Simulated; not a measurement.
TiS2:

```
Ti S
1.0
     3.41200    0.00000    0.00000
    -1.70600    2.95488    0.00000
     0.00000    0.00000    5.69500
Ti S
1 2
Direct
  0.00000 0.00000 0.00000
  0.66667 0.33333 0.75000
  0.33333 0.66667 0.25000
```

A run of the program on this cell left the log below. Logs are shortened: lines on timing, memory, paths and dates and some standing lists are left out, and cuts for length are marked.

```text
Warning: RAYON_NUM_THREADS=2 ignored (pool sized by the plan → 2); use --threads N
LAPW: plane waves up to 7.775 Å⁻¹, error target 2.0e-3 eV per atom; small_component_spin mean_spin; S in spheres of 1.085 Å, 14 of its electrons in bands, Dirac shells [2p]; Ti in spheres of 1.345 Å, 12 of its electrons in bands, Dirac shells [2p] (how accurate: hamiltonian.pseudopotentials.lapw.basis_error, Limitations)
Engine: dft, x86_64-unknown-linux-gnu
Pseudopotentials: kind: all_electron
Pseudopotential: Ti, LAPW, valence charge 12, lapw/all_electron/scalar/gaussian/Ti, Koelling and Harmon's equation with Dirac's for 2p, gaussian nucleus
Pseudopotential: S, LAPW, valence charge 14, lapw/all_electron/scalar/gaussian/S, Koelling and Harmon's equation with Dirac's for 2p, gaussian nucleus
Functional definition: PBEsol
  exchange = pbesol_x
  correlation = pbesol_c
Crystal: 3 atoms, lattice volume = 57.417 Å³
Basis set: ecut = 230.3394303410968 eV, 465 PW (Γ), exchange–correlation at level 2
Bands: 24, of which v1, the nominal top of the filled ones, is band 20 counted from 1 (19 counted from 0)
Symmetry: 12 space group operations
Space group: P-3m1 (ITA 164), of the structure as read, at distance tolerance 3.9e-5 Å
k-points: 50 of 405
Non-local potential: Ti, projectors of the file, none
Non-local potential: S, projectors of the file, none
Initial density: superposition of atomic densities (chi_scale 0.1, normalization cell, long waves kept (reshape's long-wave potential 0.09 eV rms))
Initial wavefunctions: plane waves of lowest kinetic energy (no species holds an atomic orbital)
Functional: x = pbesol(κ = 0.804, μ = 0.12345679012345678), c = pbesol(β = 0.046)
iter 1 solved again at ethr=4.07e-3 eV; its pass at ethr=1.00e-1 eV (dr2=1.63e0 eV) is discarded
SCF iter   1: F=—  HF=-44903.721381 eV  |F-HF|=—  |Δ(HF+E_count)|=         —  Δρ=4.73e-2  dr2=1.63e0  ethr=4.07e-3  ⟨swp⟩=2.0  Hψ=8660  notcnv=0
preconditioner: auto → Resta (q_TF=auto, 2.569 Å⁻¹)  ε∞=7.3  [insulator: Δε(μ)=0.741 eV  Ē_g=7.802 eV  σ=0.050 eV  W_gap=1.00  n_scr=22 (ndim 8)  ℏωp=19.6 eV  f_vac=0.017  D(μ)=0.00/eV (n_scr^D=0)  ε∞_Penn≈7.3]
SCF iter   2: F=—  HF=-44903.868374 eV  |F-HF|=—  |Δ(HF+E_count)|=   1.47e-1  Δρ=5.49e-2  dr2=5.75e0  ethr=4.07e-3  ⟨swp⟩=3.0  Hψ=3951  notcnv=0  recentre
preconditioner: auto → LDOS  [metal: Δε(μ)=0.041 eV  Ē_g=6.193 eV  σ=0.050 eV  W_gap=0.20  n_scr=22 (ndim 8)  ℏωp=19.6 eV  f_vac=0.020  D(μ)=1.63/eV (n_scr^D=10)  β→1.0]
SCF iter   3: F=—  HF=-44903.125129 eV  |F-HF|=—  |Δ(HF+E_count)|=   7.43e-1  Δρ=2.76e-2  dr2=5.54e-1  ethr=4.07e-3  ⟨swp⟩=3.0  Hψ=3653  notcnv=0
iter 4 solved again at ethr=2.40e-5 eV; its pass at ethr=1.39e-3 eV (dr2=9.61e-3 eV) is discarded
SCF iter   4: F=—  HF=-44902.902754 eV  |F-HF|=—  |Δ(HF+E_count)|=   2.22e-1  Δρ=2.70e-3  dr2=8.99e-3  ethr=2.40e-5  ⟨swp⟩=2.7  Hψ=6306  notcnv=0
SCF iter   5: F=—  HF=-44902.902141 eV  |F-HF|=—  |Δ(HF+E_count)|=         —  Δρ=5.25e-4  dr2=2.63e-4  ethr=2.25e-5  ⟨swp⟩=2.8  Hψ=3499  notcnv=0
the basis was enlarged: its passes take 147.5 KiB over the memory plan, 2 of 2 planned eigensolver slots
SCF iter   6: F=—  HF=-44902.902028 eV  |F-HF|=—  |Δ(HF+E_count)|=   1.13e-4  Δρ=9.87e-5  dr2=4.04e-6  ethr=6.56e-7  ⟨swp⟩=2.3  Hψ=3445  notcnv=0
SCF iter   7: F=—  HF=-44902.902031 eV  |F-HF|=—  |Δ(HF+E_count)|=   2.98e-6  Δρ=2.97e-5  dr2=1.07e-6  ethr=1.01e-8  ⟨swp⟩=3.0  Hψ=3744  notcnv=0
SCF iter   8: F=-44902.902031 eV  HF=-44902.902031 eV  |F-HF|=5.10e-8  |Δ(HF+E_count)|=   2.35e-7  Δρ=3.94e-6  dr2=1.84e-8  ethr=2.69e-9  ⟨swp⟩=2.0  Hψ=3422  notcnv=0
SCF 1 converged in 8 iterations: F = -44902.902031 eV  dr2 = 1.84e-8
NSCF: frozen V_eff on 85 k-points
SCF converged after 8 iterations
Free energy (F): -44902.902031 eV
Harris-Foulkes:  -44902.902031 eV  (|F-HF|=5.10e-8)
Internal energy: -44902.896338 eV  (E = F + TS)
E sigma→0 (E₀):  -44902.899185 eV
Entropy (-TS):   -0.005693 eV (-1.898 meV/atom)
Fermi energy:    8.431686 eV
--- Per-component energies (eV) ---
  E_band       = -2679.740882
  E_kinetic    = 45211.008329
  E_xc         = -2481.527933
  E_electrostatic = -87632.376734  (all electrons and nuclei)
  E_smearing   = -0.005693  (= −TS)
  E_closure    = 0.000000  (closes the sum)
  E_atoms      = -44882.940537  (free atoms, spherical and without spin; not in F)
  Σ components = -44902.902031   (vs F -44902.902031, Δ=0.00e0)
  Basis errors (estimates in eV, not in F): energy 8.5e-4 per atom: plane waves 7.4e-4 (4.3e-4 summed), levels above the bands 1.8e-28, relativity 5.3e-8, radial functions 1.0e-4, core shells 2.1e-7; eigenvalues (radial functions only) 3.5e-6; not estimated: angular momenta, meshes, grids; target (lapw.basis_error) 2.0e-3; muffin-tin radii S 1.085 Å, Ti 1.345 Å
--- Forces (eV/Å), atoms counted from 1 ---
  atom   1  Ti     0.00000000     0.00000000     0.00000000
  atom   2  S      0.00000000     0.00000000     0.27277995
  atom   3  S     -0.00000000    -0.00000000    -0.27277995
  max |Σ_I F_I| component: 4.63e-18 eV/Å
--- Stress (GPa, compression-positive) ---
       -4.100167       0.000000       0.000000
        0.000000      -4.100167      -0.000000
        0.000000      -0.000000      -2.501853
  P = ⅓ Tr σ = -3.5674 GPa (-35.674 kbar)
--- Band table (eV; the first three rows and the last of 50) ---
  k-point 0: bands = ["-196.3072", "-196.3072", "-141.3640", "-141.3640", "-141.3640", "-141.3640", "-141.3559", "-141.3559", "-48.9330", "-25.2708", "-25.2263", "-25.2263", "-5.3145", "-3.6077", "3.0507", "5.6721", "5.6721", "8.4268", "8.5266", "8.5266", "8.9139", "8.9139", "9.3159", "11.9025"]
  k-point 1: bands = ["-196.3072", "-196.3072", "-141.3640", "-141.3640", "-141.3640", "-141.3640", "-141.3559", "-141.3559", "-48.9330", "-25.2709", "-25.2263", "-25.2263", "-5.2164", "-3.7859", "3.4305", "5.6874", "5.6874", "7.5696", "8.4626", "8.4626", "8.9080", "8.9080", "9.6737", "12.0081"]
  k-point 2: bands = ["-196.3072", "-196.3072", "-141.3640", "-141.3640", "-141.3640", "-141.3640", "-141.3559", "-141.3559", "-48.9330", "-25.2710", "-25.2263", "-25.2263", "-4.9902", "-4.1331", "4.3253", "5.7129", "5.7129", "6.2814", "8.3642", "8.3642", "8.8969", "8.8969", "9.8953", "12.1800"]
  k-point 49: bands = ["-196.3072", "-196.3072", "-141.3640", "-141.3640", "-141.3640", "-141.3640", "-141.3559", "-141.3559", "-48.9192", "-25.3172", "-25.3172", "-25.2415", "-3.4033", "-3.4033", "4.0384", "4.0384", "4.5166", "5.4759", "6.2106", "6.2106", "9.5889", "9.9150", "9.9150", "12.0265"]
```

**Question.** What input gives this log?

**Answer.** Band structure with PBEsol, no spin polarisation. The files as run (others can give the same):

input.yaml
```yaml
crystal:
  lattice:
    - [3.412, 0.0, 0.0]
    - [-1.706, 2.9548786777, 0.0]
    - [0.0, 0.0, 5.695]
  atoms:
    - { symbol: Ti, position: [0.0, 0.0, 0.0] }
    - { symbol: S, position: [0.6666666667, 0.3333333333, 0.75] }
    - { symbol: S, position: [0.3333333333, 0.6666666667, 0.25] }
kpoints:
  mp_grid: { grid: [9, 9, 5] }
  band_path:
    path:
      - [0.0, 0.0, 0.0]
      - [0.5, 0.0, 0.0]
      - [0.3333333333, 0.3333333333, 0.0]
      - [0.0, 0.0, 0.0]
      - [0.0, 0.0, 0.5]
      - [0.5, 0.0, 0.5]
      - [0.3333333333, 0.3333333333, 0.5]
      - [0.0, 0.0, 0.5]
    npoints: 12
scf:
  occupations: { method: fermi_dirac, width: 0.05 }
hamiltonian:
  xc: pbesol
  pseudopotentials:
    kind: all_electron
    lapw: { basis_error: 0.002 }
    dirac_shells: { S: ["2p"], Ti: ["2p"] }
output:
  forces: true
  stress: true
  eigenvalues: true
```

Potentials or basis: all-electron LAPW, inner shells corrected to Dirac's equation.
The run is started by
```sh
$ dft run input.yaml --threads 2 --pin off --max-ram 8192MiB --backend cpu --events-out ev --progress --plain --runs-dir out
```

Cost: the PBEsol band structure behind this (3 atoms in its input) needed 22 s of wall time on 2 threads of Intel Xeon at 2.5 GHz (Skylake/Cascade Lake), with a peak memory of 0.37 GiB. The host was shared, and the program was a development build.
